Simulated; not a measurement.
The system is TiS.

```
CELL_PARAMETERS angstrom
3.26717 0.00000 0.00000
-1.63359 2.82945 0.00000
0.00000 0.00000 3.21706
ATOMIC_POSITIONS crystal
Ti 0.66667 0.33333 0.00000
S 0.00000 0.00000 0.50000
```

The cell comes from a database or a generator and needn't be the stable form of this composition.

Base run:

```yaml
Program: an electronic-structure code
Functional: PBEsol
Potentials_or_basis: built-in PAW
Cutoff: "420 eV (not typed: the program's choice for these potentials)"
k_mesh: 9 × 9 × 8
Occupations: gaussian, width 0.1 eV
Spin: no spin polarisation
```

Its results: band gap on the k mesh none (metal or under the smearing width); pressure -5.5 GPa.

Problem. The run is repeated on the same cell with these changes: functional from PBEsol to LDA. What comes out?

Solution. Band gap on the k mesh none (metal or under the smearing width); pressure -9.2 GPa.

LDA binds more tightly than PBEsol, so the same cell stands under less pressure.

Caveats: the PAW data sets come from PBE, with cores solved anew for the run's functional, which leaves a small shift of forces and pressure.

Wall time of the runs with 2 atoms in the input: LDA single point, 1.8 s; PBEsol single point, 2.1 s. They ran on one thread of Intel Xeon at 2.3 GHz. Each time covers all that its run computed. The hosts were shared, so the times are rough. The program was a development build.
